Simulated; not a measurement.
Method: DFT PBE, scalar-relativistic, plane waves, PAW. Settings: cutoff 420 eV, Γ-centred meshes spaced at most about 0.3 Å⁻¹, and about 0.25 Å⁻¹ or finer for metals (2π included), Gaussian smearing. Spin is collinear.

Temperature and zero-point effects are left out.

Compare these two cells of CrI2, each relaxed at this level.

A. (parallel moments up to 3.6 μB)

```yaml
crystal:
  lattice:
    - [6.20533, 0.00000, 0.00000]
    - [0.00000, 6.20533, 0.00000]
    - [0.00000, 0.00000, 6.20533]
  atoms:
    - { symbol: Cr, position: [0.00000, 0.00000, 0.00000] }
    - { symbol: Cr, position: [0.50000, 0.50000, 0.50000] }
    - { symbol: I, position: [0.25000, 0.25000, 0.25000] }
    - { symbol: I, position: [0.25000, 0.75000, 0.75000] }
    - { symbol: I, position: [0.75000, 0.75000, 0.25000] }
    - { symbol: I, position: [0.75000, 0.25000, 0.75000] }
```

B. (parallel moments up to 3.7 μB)

```yaml
crystal:
  lattice:
    - [4.16558, 0.00000, 0.00000]
    - [0.00000, 4.16558, 0.00000]
    - [0.00000, 0.00000, 5.50765]
  atoms:
    - { symbol: Cr, position: [0.00000, 0.00000, 0.00000] }
    - { symbol: I, position: [0.00000, 0.00000, 0.50000] }
    - { symbol: I, position: [0.50000, 0.50000, 0.00000] }
```

Task: Which form is favoured at zero pressure, and by what margin per atom?

Result: B is lower, by 47 meV/atom. A has the anti-cuprite type, space group Pn-3m (No. 224), 39.8 Å³/atom and no gap on its mesh; B has space group P4/mmm (No. 123), 31.9 Å³/atom and no gap. Counting I atoms around Cr (those within 1.25 times the shortest such distance or 1.15 times the sum of covalent radii), A has Cr 4 and B has Cr 6. The denser one is the lower, and pressure would at first widen the difference. In A, Cr has 4 I at 2.69 Å; I has 2 Cr at 2.69 Å. In B, around Cr lie 2 I at 2.75 Å and 4 I at 2.95 Å; around I on its first site lie 2 Cr at 2.75 Å; around I on its second site lie 4 Cr at 2.95 Å. Both come from invented guesses. The lowest form computed isn't among them: it has space group C2/m (No. 12), 39.3 Å³/atom, is reached from a Materials Project cell and lies 191 meV/atom below the best shown.

These runs have no spin–orbit coupling, which can matter for I. No Hubbard U is applied to the 3d shell of Cr. The magnetic state reached may not be the lowest. Cells relaxed within their symmetry can be saddle points. Some structure types and database cells were kept out of the candidates from the start, so a known form may be missing.
